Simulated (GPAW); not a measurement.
Crystal: YSb.

```
CELL_PARAMETERS angstrom
0.00000 3.09500 3.09500
3.09500 0.00000 3.09500
3.09500 3.09500 0.00000
ATOMIC_POSITIONS crystal
Sb 0.00000 0.00000 0.00000
Y 0.50000 0.50000 0.50000
```

```yaml
Program: GPAW 26.7.0
Task: relaxation of cell and atoms
Functional: RPBE
Dispersion: D4
Potentials_or_basis: the program's PAW data sets (release 1.2.1) made for this functional
Cutoff: 600 eV
Basis: pw
k_mesh: 8 × 8 × 8
Occupations: fermi-dirac, width 0.05 eV
Spin: no spin polarisation
```

At the start: pressure -2.0 GPa; volume 29.65 Å³/atom.

Q: How do energy, volume and symmetry change on relaxing?

A: Over 3 steps the energy falls by 5.9 meV/atom and the volume is 28.66 Å³/atom (-3.3 %); space group Fm-3m (No. 225, to 0.05 Å).

Step by step:
| step | energy change (eV) | largest force (eV/Å) | pressure (GPa) | volume (Å³) |
| --- | --- | --- | --- | --- |
| 1 | 0.0000 | 0.0000 | -1.99 | 59.29 |
| 2 | -0.0050 | 0.0000 | -1.54 | 58.83 |
| 3 | -0.0119 | 0.0000 | 0.05 | 57.32 |

Final structure:
```xyz
2
Lattice="0.0000 3.0603 3.0603 3.0603 0.0000 3.0603 3.0603 3.0603 0.0000" Properties=species:S:1:pos:R:3 pbc="T T T"
Sb    0.0000    0.0000    0.0000
Y     3.0603    3.0603    3.0603
```

Caveat: the real-space grid changes only in steps as the cell moves; pairwise dispersion overbinds metals, which lowers pressure and volume.

Cost: the RPBE+D4 cell relaxation behind this (2 atoms in its input) took 2 min on one thread of Arm Neoverse V1. The host was shared with other jobs, which can slow a run.
